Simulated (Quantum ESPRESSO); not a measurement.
Crystal: ZnF2.

```
Zn F
1.0
     4.70480    0.00000    0.00000
     0.00000    4.70480    0.00000
     0.00000    0.00000    3.13380
Zn F
2 4
Direct
  0.50000 0.50000 0.50000
  0.00000 0.00000 0.00000
  0.80240 0.19760 0.50000
  0.69760 0.69760 0.00000
  0.19760 0.80240 0.50000
  0.30240 0.30240 0.00000
```

- Program: Quantum ESPRESSO 7.5
- Task: single point
- Functional: PBE
- Potentials or basis: SSSP 1.3 efficiency PBE
- Cutoff: 748 eV
- Density cutoff: 5987 eV
- k mesh: 6 × 6 × 9
- Occupations: fermi-dirac, width 0.05 eV
- Spin: no spin polarisation

On this cell: pressure 6.1 GPa; largest force 0.013 eV/Å; band gap on the k mesh 3.55 eV, direct.

The same run follows on a disturbed copy (atoms moved at random, drawn with an rms of 0.05 Å):

```xyz
6
Lattice="4.7048 0.0000 0.0000 0.0000 4.7048 0.0000 0.0000 0.0000 3.1338" Properties=species:S:1:pos:R:3 pbc="T T T"
Zn    2.3686    2.3966    1.6154
Zn   -0.0161    0.0287   -0.0169
F     3.8200    0.9433    1.6148
F     3.3242    3.2910   -0.0338
F     0.9351    3.7630    1.5424
F     1.3975    1.4388    0.0178
```

Problem. What changes?

Solution. The energy moves by +10.0 meV/atom; pressure 6.5 GPa; largest force 0.695 eV/Å; band gap on the k mesh 3.50 eV, direct.

Forces in eV/Å, atoms in the order of the input:
```
Zn  -0.109 -0.382 -0.442
Zn   0.411 -0.154  0.338
F   -0.469  0.303 -0.413
F   -0.161 -0.112  0.403
F   -0.068  0.181 -0.012
F    0.396  0.163  0.127
```

Stress tensor (GPa, compression positive):
```
 6.19  0.29  0.88
 0.29  6.32 -0.19
 0.88 -0.19  7.03
```

Caveats: an odd mesh through Γ misses points on the zone boundary, where band edges often lie.

Of two timed runs behind this (PBE single point; inputs of 6 atoms), the shorter took 2.1 min of wall time and the longer 7.3 min, on one thread of Arm Neoverse V1. Launch command: `OMP_NUM_THREADS=1 pw.x -in pw.in > pw.out`. The hosts were shared with other jobs.
